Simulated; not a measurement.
Method: DFT PBE, scalar-relativistic, plane waves, PAW. All cells share a 420 eV cutoff and Γ-centred k meshes spaced at most 0.3 Å⁻¹ (0.19 for metals, 2π included).

These are static lattice energies at zero pressure. The comparison covers the computed candidates alone. The k mesh leaves about 4 meV/atom of noise in metals. No run is spin-polarised.

6 distinct structures were compared, and 2 of them are shown here.

Q: Order these relaxed structures of CdS by energy, lowest first, with the energy over the lowest of them.
A.

Space group Fd-3m:1 (No. 227). a = 6.836 Å, b = 6.836 Å, c = 6.836 Å, α = 90.00°, β = 90.00°, γ = 90.00°
```json
{"atom": "Cd", "site": "8a", "symmetry": "-43m", "x": "0.5000", "y": "0.0000", "z": "0.5000"}
{"atom": "S", "site": "8b", "symmetry": "-43m", "x": "0.0000", "y": "0.0000", "z": "0.5000"}
```

B.

Space group Pm-3m (No. 221). a = 3.410 Å, b = 3.410 Å, c = 3.410 Å, α = 90.00°, β = 90.00°, γ = 90.00°
| atom | site | symmetry | x | y | z |
| --- | --- | --- | --- | --- | --- |
| Cd | 1b | m-3m | 0.5000 | 0.5000 | 0.5000 |
| S | 1a | m-3m | 0.0000 | 0.0000 | 0.0000 |

A: B (0 meV/atom), A (320 meV/atom).

Timing: 18 of the runs behind this (PBE cell relaxation; inputs of 2 to 32 atoms) took 2.3 s to 1.8 min of wall time each (median 9.2 s), on 1 to 4 threads of various AMD EPYC, Arm Neoverse and Intel Xeon processors (where recorded). Some hosts were shared, and the program was a development build.
